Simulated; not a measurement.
# Ta2Si: random displacements

Computed with DFT r2SCAN, scalar-relativistic, plane waves, PAW. The runs took a 500 eV cutoff, a Γ-centred 12×12×12 mesh and Gaussian smearing (0.15 eV). Spin–orbit coupling is left out, which can shift energies with elements as heavy as these. No spin polarisation. Energies are free energies at this smearing, counted from the undisturbed cell; pressure is positive in compression.

Reference structure (relaxed at this level; it needn't be the usual structure):

```yaml
crystal:
  lattice:
    - [-3.08411, 3.08411, 2.52470]
    - [3.08411, -3.08411, 2.52470]
    - [3.08411, 3.08411, -2.52470]
  atoms:
    - { symbol: Ta, position: [0.66358, 0.83642, 0.50000] }
    - { symbol: Ta, position: [0.83642, 0.33642, 0.17283] }
    - { symbol: Ta, position: [0.33642, 0.16358, 0.50000] }
    - { symbol: Ta, position: [0.16358, 0.66358, 0.82717] }
    - { symbol: Si, position: [0.25000, 0.25000, 0.00000] }
    - { symbol: Si, position: [0.75000, 0.75000, 0.00000] }
```

After a displacement of all atoms with no net shift, the run gives ΔE = 15.5 meV/atom; stress (xx, yy, zz, yz, xz, xy; compression positive) (-0.27, 1.25, 0.38, 0.48, -0.58, -1.46) GPa.

| atom | Fx (eV/Å) | Fy | Fz |
| --- | --- | --- | --- |
| Ta1 | -0.574 | 0.297 | -0.479 |
| Ta2 | 0.442 | 0.249 | 0.435 |
| Ta3 | 0.141 | -0.393 | 0.586 |
| Ta4 | 0.152 | -0.972 | 0.059 |
| Si5 | 0.424 | 0.456 | -0.660 |
| Si6 | -0.585 | 0.362 | 0.058 |

Which displacements (Å, in the unstrained cell) and strain were applied?

| atom | ux | uy | uz |
| --- | --- | --- | --- |
| Ta1 | 0.04 | -0.02 | 0.03 |
| Ta2 | -0.02 | -0.01 | -0.02 |
| Ta3 | -0.01 | 0.01 | -0.04 |
| Ta4 | 0.00 | 0.05 | -0.01 |
| Si5 | -0.02 | 0.00 | 0.04 |
| Si6 | 0.01 | -0.02 | 0.00 |
The cell is not strained.

Cost: 1 run of about 6.1 core-minutes, on Oxide Virtual Turin-like Processor (Zen 5) (shared hosts).